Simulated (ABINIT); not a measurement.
Sn2Pt in ABINIT: convergence with cutoff

Input of the first run (cutoff 14 Ha); the others differ in this setting and in those tied to it:

run.abi

```
# Pseudopotentials
pp_dirpath "./"
pseudos "Pt_ONCV_PBE-1.2.upf, Sn_ONCV_PBE-1.2.upf"

# Structure
acell 3*1.0
rprim
     0.0000000000     6.0707451754     6.0707451754
     6.0707451754     0.0000000000     6.0707451754
     6.0707451754     6.0707451754     0.0000000000
ntypat 2
znucl 78 50
natom 3
typat 1 2 2
xcart
     0.0000000000     0.0000000000     0.0000000000
     4.8187500000     4.8187500000     4.8187500000
     1.6062500000     1.6062500000     1.6062500000 Angstrom

# Plane-wave basis
ecut 14.0

# k points
kptopt 1
ngkpt 6 6 6
nshiftk 1
shiftk 0.0 0.0 0.0

# Exchange and correlation
ixc -106131

# Bands and occupations
nband 28
occopt 3
tsmear 0.05 eV

# SCF cycle
nstep 100
tolvrs 1.0e-10

# Output
iomode 3
prtwf 0
prtden 0
prteig 0
prtebands 0
prtvol 2
```

Potentials or basis: SG15 NC PBE v1.2.

Command:

```console
$ abinit run.abi > log 2>&1
```

Hardware: 1 thread of Arm Neoverse V1, with other jobs on the host.

Q: The values tried are 14 Ha, 17.5 Ha, 21 Ha, 24.5 Ha, 30 Ha, 35 Ha, 40 Ha, 47 Ha, 56 Ha, loosest first. From which on does the energy stay within 1 meV/atom of the tightest run that finished?

A: From 47 Ha on.

```tsv
cutoff	energy less the tightest run, at zero smearing (meV/atom)	SCF cycles	CPU time (s)	peak memory (GiB)
14 Ha	899.71	10	20	0.06
17.5 Ha	95.06	10	30	0.07
21 Ha	23.18	10	35	0.07
24.5 Ha	17.60	10	46	0.08
30 Ha	6.85	10	68	0.1
35 Ha	2.92	11	88	0.11
40 Ha	1.94	11	110	0.12
47 Ha	0.84	11	140	0.14
56 Ha	0.00	11	180	0.17
```

The tightest run that finished is the yardstick and may itself not be fully converged.

 The run has no spin-orbit coupling, so splittings on Pt are missing.
